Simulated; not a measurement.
Runs of the program on BaO2. Symmetry: I4/mmm, No. 139, tetragonal system. The conventional cell has a = 3.802 Å, b = 3.802 Å, c = 6.779 Å, α = 90.00°, β = 90.00°, γ = 90.00°. Around Ba (site symmetry 4/mmm) lie 10 O at 2.65 to 2.79 Å. O (site symmetry 4mm) is surrounded by 1 O at 1.48 Å.

| task | level | cell | k mesh | share of exact exchange | points for each segment of the path | gap on the mesh (eV) | pressure (GPa) | largest force (eV/Å) |
| --- | --- | --- | --- | --- | --- | --- | --- | --- |
| projected density of states | RPBE | as given | 6 × 6 × 6 | - | - | (a) | 6.3 | (c) |
| projected density of states | PBE | as given | 6 × 6 × 6 | - | - | 2.27 | 2.9 | 0.07 |
| single point | HSE06 form with a typed share of exact exchange | as given | 6 × 6 × 6 | 0.5 | - | 5.47 | -2.5 | 1.40 |
| single point | HSE06 | as given | 6 × 6 × 6 | 0.25 | - | 3.81 | 0.1 | 0.68 |
| projected density of states | LDA | as given | 6 × 6 × 6 | - | - | 2.05 | -5.2 | 0.58 |
| projected density of states | PBEsol | as given | 6 × 6 × 6 | - | - | 2.10 | -1.8 | 0.27 |
| projected density of states | BLYP | as given | 6 × 6 × 6 | - | - | 2.46 | (b) | 0.51 |
| projected density of states | HSE06 | as given | 6 × 6 × 6 | - | - | 3.81 | 0.1 | 0.68 |
| projected density of states | PBE0 | as given | 6 × 6 × 6 | - | - | 4.57 | 0.1 | 0.67 |
| band structure | PBE | as given | 10 × 10 × 10 | - | 14 | 2.27 | 2.9 | 0.07 |
| relaxation of cell and atoms | PBE | relaxed | 10 × 10 × 10 | - | - | 2.31 | 0.0 | - |
| single point | HSE06 form with a typed share of exact exchange | as given | 6 × 6 × 6 | 0 | - | 2.26 | 2.9 | 0.07 |

Alike in all rows: potentials or basis built-in PAW; no spin polarisation; cutoff (eV) 420; smearing fermi-dirac 0.05 eV.

Fill in the values left out.

(a) 2.41; (b) 7.1; (c) 0.25.

Caveats: spin-orbit coupling is left out, which moves the levels of the heavy elements; the PAW data sets come from PBE, with cores solved anew for the run's functional, which leaves a small shift of forces and pressure (some runs); the thresholds are loose for stress (some runs); forces of over 1 eV/Å show positions far from the minimum, so gaps and moduli don't describe the material at rest (some runs); the plane-wave basis is chosen anew once the cell has moved, so the energies of steps on either side of that aren't comparable (some runs); the PAW data sets were made with another functional, which shifts forces and pressure a little (some runs).

A k mesh can miss the band edges, and the runs leave out spin-orbit coupling on Ba.

Cost: 12 timed runs behind this (inputs of 3 atoms) took 0.78 to 34 s of wall time each (median 4.4 s), on 1 to 2 threads of Arm Neoverse V2 or Intel Xeon at 2.3 GHz. Of these: PBE band structure, 6.5 s on one thread; HSE06 single point, 30 s on 2 threads; PBE cell relaxation, 32 s on one thread. Launch command of the longest: `dft run input.yaml --threads 2 --pin off --max-ram 5632MiB --backend cpu --events-out ev --progress --plain --runs-dir out`. This isn't a like-for-like benchmark. The hosts were shared with other jobs. The program was a development build.
